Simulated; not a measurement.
Input and command of a calculation (plane waves; scalar-relativistic PAW potentials unless the input names others):

```yaml
crystal:
  lattice:
    - [4.7918066, -0.0118544, 0.0118544]
    - [-0.0118544, 5.0786066, 0.1157238]
    - [0.0118544, 0.1157238, 5.0786066]
  atoms:
    - { symbol: V, position: [0.25, -0.0089022329, 0.4910977671] }
    - { symbol: V, position: [0.5013223849, 0.7715575341, -0.0223266203] }
    - { symbol: V, position: [0.75, -0.0126869238, 0.4873130762] }
    - { symbol: V, position: [0.5111487141, 0.2444915247, 0.0014861039] }
    - { symbol: V, position: [-0.0111487141, 0.5014861039, 0.7444915247] }
    - { symbol: V, position: [-0.0013223849, 0.4776733797, 0.2715575341] }
    - { symbol: Ge, position: [0.0026984885, 0.0091030089, 0.0172776055] }
    - { symbol: Ge, position: [0.4973015115, 0.5172776055, 0.5091030089] }
basis:
  ecutwfc: 420
kpoints:
  mp_grid: { grid: [8, 6, 6] }
hamiltonian:
  xc: PBE-sol
scf:
  occupations: { method: gaussian, width: 0.1 }
  max_iter: 50
output:
  forces: true
  eigenvalues: true
  stress: true
```

```bash
dft run input.yaml --threads 1 --pin off --max-ram 2560MiB --backend cpu --events-out ev --progress --plain --runs-dir out
```

Problem. What will the program do with this input?

Solution. The program refuses it, because of an unknown functional (hamiltonian.xc: "pbe" → "PBE-sol"; the functional meant is spelt pbesol). With the sound run's settings it is accepted.

Abridged log:
```
Error: YAML parse error: error: line 20 column 7: hamiltonian.xc: unknown variant `PBE-sol`, expected one of `lda`, `lda-pw`, `pw92`, `pbe`, `pbesol`, `rpbe`, `revpbe`, `blyp`, `pbe0`, `revpbe0`, `b3lyp`, `b3lyp5`, `hse06`, `wpbeh`, `hiss`, `lc_wpbe`, `cam_b3lyp`, `hf`, `r2scan`, `r2scanh`, `r2scan0`, `r2scan50`
  --> <input>:20:7
   |
18 |   mp_grid: { grid: [8, 6, 6] }
19 | hamiltonian:
20 |   xc: PBE-sol
   |       ^ hamiltonian.xc: unknown variant `PBE-sol`, expected one of `lda`, `lda-pw`, `pw92`, `pbe`, `pbesol`, `rpbe`, `revpbe`, `blyp`, `pbe0`, `revpbe0`, `b3lyp`, `b3lyp5`, `hse06`, `wpbeh`, `hiss`, `lc_wpbe`, `cam_b3lyp`, `hf`, `r2scan`, `r2scanh`, `r2scan0`, `r2scan50`
21 | scf:
22 |   occupations: { method: gaussian, width: 0.1 }
   |
```